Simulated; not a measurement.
**Na3SbSe4: one run, from forces to fields**

The system is Na3SbSe4, a database entry, slightly rescaled. Wanted, at the geometry given: whether it is a metal or has a gap, how the charge is shared and how far the cell is from equilibrium.

All numbers below are computed with an electronic-structure code (DFT, r2SCAN, no spin polarisation, plane waves, PAW).

### Step 1. Geometry

The structure is cubic, space group I-43m (No. 217). Conventional cell: a = 7.559 Å, b = 7.559 Å, c = 7.559 Å, α = 90.00°, β = 90.00°, γ = 90.00°. Sb (site symmetry -43m) has 4 Se at 2.49 Å as nearest neighbours. Se (site symmetry 3m) has 1 Sb at 2.49 Å and 3 Na at 3.10 Å as nearest neighbours. Na (site symmetry -42m) has 4 Se at 3.10 Å as nearest neighbours.

Symmetry-reduced, conventional setting; the input below types the cell that was run:

```cif
data_structure
_symmetry_space_group_name_H-M 'I-43m'
_symmetry_Int_Tables_number 217
_cell_length_a 7.5593
_cell_length_b 7.5593
_cell_length_c 7.5593
_cell_angle_alpha 90.000
_cell_angle_beta 90.000
_cell_angle_gamma 90.000
_cell_volume 431.95
loop_
_atom_site_label
_atom_site_type_symbol
_atom_site_symmetry_multiplicity
_atom_site_Wyckoff_symbol
_atom_site_fract_x
_atom_site_fract_y
_atom_site_fract_z
_atom_site_occupancy
Sb1 Sb 2 a 0.00000 0.00000 0.00000 1
Se1 Se 8 c 0.19020 0.19020 0.19020 1
Na1 Na 6 b 0.50000 0.00000 0.00000 1
```

The run starts from a saved solution of this cell (checkpoint.read), perhaps found on another mesh.

### Step 2. Self-consistent run

Contents of input.yaml:

```yaml
crystal:
  lattice:
    - [-3.779627, 3.779627, 3.779627]
    - [3.779627, -3.779627, 3.779627]
    - [3.779627, 3.779627, -3.779627]
  atoms:
    - { symbol: Sb, position: [0.0, 0.0, 0.0] }
    - { symbol: Se, position: [0.3804, 0.3804, 0.3804] }
    - { symbol: Se, position: [0.6196, 0.0, 0.0] }
    - { symbol: Se, position: [0.0, 0.0, 0.6196] }
    - { symbol: Se, position: [0.0, 0.6196, 0.0] }
    - { symbol: Na, position: [0.0, 0.5, 0.5] }
    - { symbol: Na, position: [0.5, 0.0, 0.5] }
    - { symbol: Na, position: [0.5, 0.5, 0.0] }
  symmetry: { tolerance: 0.0003 }
kpoints:
  mp_grid: { grid: [5, 5, 5], shift: [0, 0, 0] }
  band_path:
    path:
      - [0.0, 0.0, 0.0]
      - [0.5, -0.5, 0.5]
      - [0.0, 0.0, 0.5]
      - [0.0, 0.0, 0.0]
      - [0.25, 0.25, 0.25]
      - [0.5, -0.5, 0.5]
      - [0.25, 0.25, 0.25]
      - [0.0, 0.0, 0.5]
    npoints: 8
magnetization:
  spin_polarized: false
scf:
  occupations: { method: fermi_dirac }
  lower_state_search: "off"
  max_iter: 200
hamiltonian:
  pseudopotentials: { kind: paw }
  xc: r2scan
basis:
  ecutwfc: 500
  fft_grid_basis: typed
output:
  forces: true
  stress: true
  eigenvalues: true
  bader: true
  populations: true
  elf: true
  write_potential: true
  volumetric_format: npy
  dos:
    e_range: [-12, 8]
    de: 0.05
    projected: { site_lists: { Na: [Na], Sb: [Sb], Se: [Se] } }
checkpoint:
  read: saved_state
```

Q: Predict the outcome of this session. Wanted: largest force; pressure; gap; Bader charges.

As calculated:

| quantity | value |
| --- | --- |
| largest force | 0.036 eV/Å on Se |
| pressure | -0.4 GPa |
| formation energy (elements from separate runs) | -0.88 eV/atom |
| gap (mesh and path) | 1.50 eV, direct |
| Bader charges | Sb +1.18, Se -0.95, Na +0.87 e |

It is gapped: 1.50 eV, direct at the points sampled; within 0.7 eV of the edges the states project mainly on Se p (97 %) below and Se p (66 %) and Sb s (25 %) above. Gaps from semilocal functionals tend to lie below the measured ones. By Bader's partition Sb gives up most (+1.18 e) and Se takes most (-0.95 e). Forces are small, so the positions are close to relaxed. Set against separate runs on the elements (Sb A7 rhombohedral, Se trigonal (grey) selenium, Na bcc), it forms at -0.88 eV per atom, so it holds against falling apart into elements.

Keep in mind: the mesh misses a band edge that the path finds.

Run time: the run behind this (8 atoms in its input) took 2.5 min on one thread (processor not recorded). The program was a development build.
